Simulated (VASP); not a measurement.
A run of VASP 6.6.1 is set up as follows.

File INCAR:

```
SYSTEM = BaNi2P2
ALGO     = Normal         ! electronic algorithm
EDIFF    = 1E-7           ! SCF threshold, eV
EDIFFG   = -0.004         ! ionic threshold
ENCUT    = 600            ! plane-wave cutoff, eV
GGA      = PS             ! functional
IBRION   = 2              ! ionic algorithm
ISIF     = 3              ! what is computed and relaxed
ISMEAR   = 0              ! smearing method
LASPH    = .TRUE.         ! aspherical terms in the spheres
LCHARG   = .FALSE.        ! write CHGCAR
LREAL    = .FALSE.        ! projectors in reciprocal space
LWAVE    = .FALSE.        ! write WAVECAR
NELM     = 60             ! most SCF steps
NSW      = 80             ! ionic steps
PREC     = Accurate       ! precision mode
SIGMA    = 0.1            ! smearing width, eV
```

KPOINTS

```
k-points
0
G
  12 12 12
  0 0 0
```

File POSCAR:

```
BaNi2P2
1.0
   -1.9547469400      1.9547469400      6.0411301600
    1.9547469400     -1.9547469400      6.0411301600
    1.9547469400      1.9547469400     -6.0411301600
Ba Ni P
1 2 2
Direct
    0.0000000000      0.0000000000      0.0000000000
    0.7500000000      0.2500000000      0.5000000000
    0.2500000000      0.7500000000      0.5000000000
    0.6607701300      0.6607701300      0.0000000000
    0.3392298700      0.3392298700      0.0000000000
```

Potentials or basis: VASP PAW PBE potentials, release 64 (Ba_sv, Ni, P).

Command:

```console
$ cat potpaw_PBE.64/Ba_sv/POTCAR potpaw_PBE.64/Ni/POTCAR potpaw_PBE.64/P/POTCAR > POTCAR
$ mpirun -np 1 vasp_std > vasp.out
```

Q: Estimate the relaxed cell.

A: a = 6.527 Å, b = 6.527 Å, c = 6.527 Å, α = 145.41°, β = 145.41°, γ = 49.73°.

Q: What does it give for the band gap on the k mesh?

A: None (metal or under the smearing width).

Final structure:
```yaml
crystal:
  lattice:
    - [-1.94065, 1.94065, 5.92224]
    - [1.94065, -1.94065, 5.92224]
    - [1.94065, 1.94065, -5.92224]
  atoms:
    - { symbol: Ba, position: [0.00000, 0.00000, 0.00000] }
    - { symbol: Ni, position: [0.75000, 0.25000, 0.50000] }
    - { symbol: Ni, position: [0.25000, 0.75000, 0.50000] }
    - { symbol: P, position: [0.65803, 0.65803, 0.00000] }
    - { symbol: P, position: [0.34197, 0.34197, 0.00000] }
```

 Spin polarisation is off, so any magnetic state and its effect on volume and gap are missing.

The PBEsol cell relaxation behind this (5 atoms in its input) took 69 min (wall time) on one MPI rank of Intel Xeon Platinum 8488C (Sapphire Rapids). The host was shared with other jobs, which can slow a run.
